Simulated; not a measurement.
NaCrO2:

```xyz
4
Lattice="1.4954 0.8634 5.2541 -1.4954 0.8634 5.2541 0.0000 -1.7267 5.2541" Properties=species:S:1:pos:R:3 pbc="T T T"
Cr    0.0000    0.0000    0.0000
Na    0.0000    0.0000    7.8812
O     0.0000    0.0000   11.5507
O     0.0000    0.0000    4.2116
```

The cell is a database's computed one.

| Quantity | Value |
| --- | --- |
| Program | unnamed code |
| Task | relaxation of cell and atoms |
| Functional | PBE |
| Potentials or basis | built-in PAW |
| Cutoff | 420 eV (not typed: the program's choice for these potentials) |
| k mesh | 10 × 10 × 10 |
| Occupations | fermi-dirac, width 0.05 eV |
| Spin | collinear spin, ferromagnetic start |
| Starting moments | [3.0, 0.0, 0.0, 0.0] μB |

At the start: volume 10.18 Å³/atom.

Task: How do energy, volume and symmetry change on relaxing?

Result: It ends after 7 steps and the volume is 10.52 Å³/atom (+3.4 %); space group R-3m (No. 166, to 0.05 Å); moment 3.00 μB per cell.

The path:
| step | energy change (eV) | largest force (eV/Å) | volume (Å³) |
| --- | --- | --- | --- |
| 1 | 0.0000 | 0.0400 | 40.70 |
| 2 | -0.0111 | 0.0071 | 41.41 |
| 3 | -0.0123 | 0.0044 | 41.98 |
| 4 | -0.0123 | 0.0004 | 42.00 |
| 5 | -0.0184 | 0.0006 | 42.00 |
| 6 | -0.0182 | 0.0000 | 42.08 |
| 7 | -0.0185 | 0.0000 | 42.08 |

Final structure:
```cif
data_structure
_symmetry_space_group_name_H-M 'P 1'
_symmetry_Int_Tables_number 1
_cell_length_a 5.6042
_cell_length_b 5.6042
_cell_length_c 5.6042
_cell_angle_alpha 31.265
_cell_angle_beta 31.265
_cell_angle_gamma 31.265
_cell_volume 42.08
loop_
_atom_site_label
_atom_site_type_symbol
_atom_site_fract_x
_atom_site_fract_y
_atom_site_fract_z
_atom_site_occupancy
Cr1 Cr 0.00000 0.00000 0.00000 1
Na1 Na 0.50000 0.50000 0.50000 1
O1 O 0.73169 0.73169 0.73169 1
O2 O 0.26831 0.26831 0.26831 1
```

Caveat: the plane-wave basis is chosen anew once the cell has moved, so the energies of steps on either side of that aren't comparable; the pressure holds a Pulay correction of +0.6 GPa for the finite cutoff; a cell with one magnetic atom can't hold antiferromagnetic order, which such compounds often take.

Cost: the PBE cell relaxation behind this (4 atoms in its input) took 54 s of wall time on 2 threads of Arm Neoverse V1, with a peak memory of 0.48 GiB. Command: `dft run input.yaml --threads 2 --pin off --max-ram 5632MiB --backend cpu --events-out ev --progress --plain --runs-dir out`. The host was shared, so the time is rough. The program was a development build.
